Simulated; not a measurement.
Two runs on HfN

The cell comes from COD entry 1539063, which wasn't checked; take it as a given geometry. The listed cell was then made from it by scaling, straining or moving an atom.

First run: DFT, PBE, all-electron PAW with datasets made for the crystal, scalar-relativistic.

Command: `dft run input.yaml --threads 1 --pin off --max-ram 2048MiB --backend cpu --events-out ev --progress --plain --runs-dir out` The run took 28 s on 1 thread of Arm Neoverse V1, with other jobs on the host, peak memory 0.69 GiB.

```yaml
crystal:
  lattice:
    - [0.0, 2.259, 2.259]
    - [2.259, 0.0, 2.259]
    - [2.259, 2.259, 0.0]
  atoms:
    - { symbol: Hf, position: [-0.0110668437, 0.0110668437, 0.0110668437] }
    - { symbol: "N", position: [0.5, 0.5, 0.5] }
kpoints:
  mp_grid: { grid: [10, 10, 10] }
scf:
  occupations: { method: fermi_dirac, width: 0.03 }
hamiltonian:
  xc: pbe
  pseudopotentials: { kind: all_electron, datasets: crystal }
output:
  forces: true
  stress: true
  eigenvalues: true
  efg: { contact_densities: true }
```

Result: converged; pressure 5.82 GPa; largest force 0.571 eV/Å; 10 SCF iterations.

Spin polarisation is left out, and whether a magnetic state lies lower isn't shown here.

No spin–orbit coupling, which matters for the heavy atoms here.

The input is then changed:

```diff
@@ -8,7 +8,8 @@
     - { symbol: "N", position: [0.5, 0.5, 0.5] }
 kpoints:
-  mp_grid: { grid: [10, 10, 10] }
+  mp_grid: { grid: [3, 3, 3] }
 scf:
   occupations: { method: fermi_dirac, width: 0.03 }
+  convergence: { dr2_threshold: 1.0e-09 }
 hamiltonian:
   xc: pbe
```

Predict the outcome of the changed run.

It converged; pressure 7.78 GPa; largest force 0.785 eV/Å; 12 SCF iterations.
